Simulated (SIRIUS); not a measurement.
# BaO under changes of volume

One of the cells (20.797 Å³/atom); the others are scaled copies at fixed shape and fractional positions:

```
Ba O
1.0
     0.00000    2.75000    2.75000
     2.75000    0.00000    2.75000
     2.75000    2.75000    0.00000
Ba O
1 1
Cartesian
  0.0000 0.0000 0.0000
  2.7500 2.7500 2.7500
```

- Program: SIRIUS 7.12.0
- Functional: PBEsol
- Potentials or basis: all-electron FP-LAPW
- Cutoff: 276 eV
- Basis: apw+lo standard
- k mesh: 8 × 8 × 8
- Occupations: fermi-dirac, width 0.05 eV
- Spin: no spin polarisation

| volume (Å³/atom) | energy over the lowest point (meV/atom) | gap on the mesh (eV) |
| --- | --- | --- |
| 19.549 | 16.60 | 1.61 |
| 19.965 | ? | ? |
| 20.381 | 0.91 | 1.79 |
| 20.797 | 0.00 | 1.86 |
| 21.213 | 2.92 | 1.94 |
| 21.629 | 9.45 | 2.00 |
| 22.045 | 19.09 | 2.06 |

Problem. What does the run at 19.965 Å³/atom give?

Solution. Energy over the lowest point 6.29 meV/atom; gap on the mesh 1.70 eV.

Worked out: A Birch-Murnaghan fit of order 3 (a polynomial in V^(-2/3)) to the other rows has its minimum at 20.68 Å³/atom with B0 = V·E''(V) = 78 GPa and B' = 4.6. It gives 6.29 meV/atom at 19.965 Å³/atom, against the run's 6.29. A parabola through the other rows of the gap, of slope 4.25 eV per unit of ln V (its deformation potential) there, gives 1.70 eV, against the run's 1.70.

Energies are extrapolated to zero smearing.

Caveats: spin-orbit coupling is left out, which moves the levels of the heavy elements.

A mesh can miss the band edges.

Time and hardware: 7 timed runs behind this (PBEsol equation of state; inputs of 2 atoms) took 92 s to 2 min of wall time each (median 1.8 min), on one thread of Arm Neoverse V2. The hosts were shared with other jobs, which can slow a run.
